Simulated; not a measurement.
A relaxation computed with an electronic-structure code, from input to last step.

```yaml
crystal:
  lattice:
    - [2.8705080651, 0.0, 0.0]
    - [-1.4352540325, 2.4859329061, 0.0]
    - [0.0, 0.0, 5.706674]
  atoms:
    - { symbol: Mo, position: [0.0, 0.0, 0.0] }
    - { symbol: Mo, position: [0.0, 0.0, 0.5] }
    - { symbol: "N", position: [0.66666667, 0.33333333, 0.25] }
    - { symbol: "N", position: [0.33333333, 0.66666667, 0.75] }
basis:
  ecutwfc: 420
kpoints:
  mp_grid: { grid: [18, 18, 8] }
hamiltonian:
  xc: pbe
scf:
  occupations: { method: gaussian, width: 0.1 }
output:
  forces: true
  stress: true
  eigenvalues: true
  write_density: true
  write_potential: true
  elf: true
  volumetric_format: npy
relax:
  adjacent_minimum: "off"
  f_tol: 0.005
  max_steps: 80
  cell: { stress_tol: 0.05 }
```

```bash
dft run input.yaml --threads 1 --pin off --max-ram 2560MiB --backend cpu --events-out ev --progress --plain --runs-dir out
```

Theory: DFT PBE, scalar-relativistic, plane waves, PAW.

Of 7 frames 6 are shown, positions in Å and forces in eV/Å; the SCF threshold varies from step to step. Steps run on the plane waves of an earlier cell, with a Pulay correction in the pressure. The basis is chosen afresh for the last frame, the zero of the energies, and at times for earlier ones too; energy and pressure step there, also at an unchanged geometry.

```xyz
4
Lattice="2.8705 0.0000 0.0000 -1.4353 2.4859 0.0000 0.0000 0.0000 5.7067" Properties=species:S:1:pos:R:3:forces:R:3 pbc="T T T" step=1 free_energy_over_end_meV_per_atom=1.50 pressure_GPa=-4.04
Mo    0.0000    0.0000    0.0000    0.0000    0.0000    0.0000
Mo    0.0000    0.0000    2.8533    0.0000    0.0000    0.0000
N     1.4353    0.8286    1.4267    0.0000    0.0000    0.0000
N     0.0000    1.6573    4.2800    0.0000    0.0000    0.0000
4
Lattice="2.8537 0.0000 0.0000 -1.4269 2.4714 0.0000 0.0000 0.0000 5.6872" Properties=species:S:1:pos:R:3:forces:R:3 pbc="T T T" step=2 free_energy_over_end_meV_per_atom=-0.26 pressure_GPa=1.16
Mo    0.0000    0.0000    0.0000    0.0000    0.0000    0.0000
Mo    0.0000    0.0000    2.8436    0.0000    0.0000    0.0000
N     1.4269    0.8238    1.4218    0.0000    0.0000    0.0000
N     0.0000    1.6476    4.2654    0.0000    0.0000    0.0000
4
Lattice="2.8604 0.0000 0.0000 -1.4302 2.4772 0.0000 0.0000 0.0000 5.6810" Properties=species:S:1:pos:R:3:forces:R:3 pbc="T T T" step=3 free_energy_over_end_meV_per_atom=-0.32 pressure_GPa=0.03
Mo    0.0000    0.0000    0.0000    0.0000    0.0000    0.0000
Mo    0.0000    0.0000    2.8405    0.0000    0.0000    0.0000
N     1.4302    0.8257    1.4203    0.0000    0.0000    0.0000
N     0.0000    1.6514    4.2608    0.0000    0.0000    0.0000
4
Lattice="2.8594 0.0000 0.0000 -1.4297 2.4763 0.0000 0.0000 0.0000 5.6850" Properties=species:S:1:pos:R:3:forces:R:3 pbc="T T T" step=4 free_energy_over_end_meV_per_atom=-0.33 pressure_GPa=-0.01
Mo    0.0000    0.0000    0.0000    0.0000    0.0000    0.0000
Mo    0.0000    0.0000    2.8425    0.0000    0.0000    0.0000
N     1.4297    0.8254    1.4213    0.0000    0.0000    0.0000
N     0.0000    1.6508    4.2638    0.0000    0.0000    0.0000
4
Lattice="2.8594 0.0000 0.0000 -1.4297 2.4763 0.0000 0.0000 0.0000 5.6850" Properties=species:S:1:pos:R:3:forces:R:3 pbc="T T T" step=5 free_energy_over_end_meV_per_atom=0.00 pressure_GPa=-0.06
Mo    0.0000    0.0000    0.0000    0.0000    0.0000    0.0000
Mo    0.0000    0.0000    2.8425    0.0000    0.0000    0.0000
N     1.4297    0.8254    1.4213    0.0000    0.0000    0.0000
N     0.0000    1.6508    4.2638    0.0000    0.0000    0.0000
4
Lattice="2.8592 0.0000 0.0000 -1.4296 2.4761 0.0000 0.0000 0.0000 5.6847" Properties=species:S:1:pos:R:3:forces:R:3 pbc="T T T" step=7 free_energy_over_end_meV_per_atom=0.00 pressure_GPa=0.00
Mo    0.0000    0.0000    0.0000    0.0000    0.0000    0.0000
Mo    0.0000    0.0000    2.8424    0.0000    0.0000    0.0000
N     1.4296    0.8254    1.4212    0.0000    0.0000    0.0000
N     0.0000    1.6508    4.2635    0.0000    0.0000    0.0000
```

Time: 35 s on 1 thread of Intel(R) Xeon(R) 6975P-C (Granite Rapids) (shared host), peak memory 0.48 GiB.